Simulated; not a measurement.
**ZnSe: stiffness from a series of strains**

```xyz
2
Lattice="0.0000 2.8338 2.8338 2.8338 0.0000 2.8338 2.8338 2.8338 0.0000" Properties=species:S:1:pos:R:3 pbc="T T T"
Zn    0.0000    0.0000    0.0000
Se    4.2507    4.2507    4.2507
```

Atoms are numbered in the order listed.

The geometry is COD entry 9008857, unchecked; take it as a test cell.

Computed with an electronic-structure code, DFT, LDA, all-electron LAPW, scalar-relativistic.

Settings: a Γ-centred 8×8×8 k mesh, Fermi–Dirac smearing of 0.03 eV, basis error target 1 meV/atom, no spin polarisation.

The strain is applied along the Cartesian axes of the cell as listed (the other components stay zero). Fractional coordinates are held (clamped ions).

σ is the change of stress from the unstrained cell, whose pressure is -3.37 GPa (positive in compression); in σ tension is positive, so slopes are stress–strain coefficients at that pressure.

Only quantities that a quadratic follows smoothly over the whole series are listed; rougher ones are left out.

```csv
εzz,σzz (GPa),σxx (GPa)
-0.0300,-2.56,-1.43
-0.0100,-0.83,-0.44
0.0000,0.00,0.00
0.0100,0.81,0.41
0.0200,1.61,0.79
0.0300,2.38,1.13
```

Q: Fit the series and read off the stiffness at zero strain.

A: Least-squares fits y = p0 + p1 x + p2 x² to the rows give σzz (GPa): p1 = 82.3, p2 = -100; σxx (GPa): p1 = 42.7, p2 = -170. So C11 = 82 GPa and C12 = 43 GPa, which gives B = (C11 + 2 C12)/3 = 56 GPa.

Q: One run, at εzz = -0.0200, is withheld. Predict its row.

A: The fits give -1.69, -0.92; the run gave -1.69, -0.92.

Time and hardware: 7 timed runs behind this (inputs of 2 atoms) took 12 to 16 s of wall time each (median 16 s), on one thread of Intel Xeon 6975P-C (Granite Rapids). Launch command: `dft run input.yaml --threads 1 --pin off --max-ram 3072MiB --backend cpu --events-out ev --progress --plain --runs-dir out`. The hosts were shared, so the times are rough. The program was a development build.
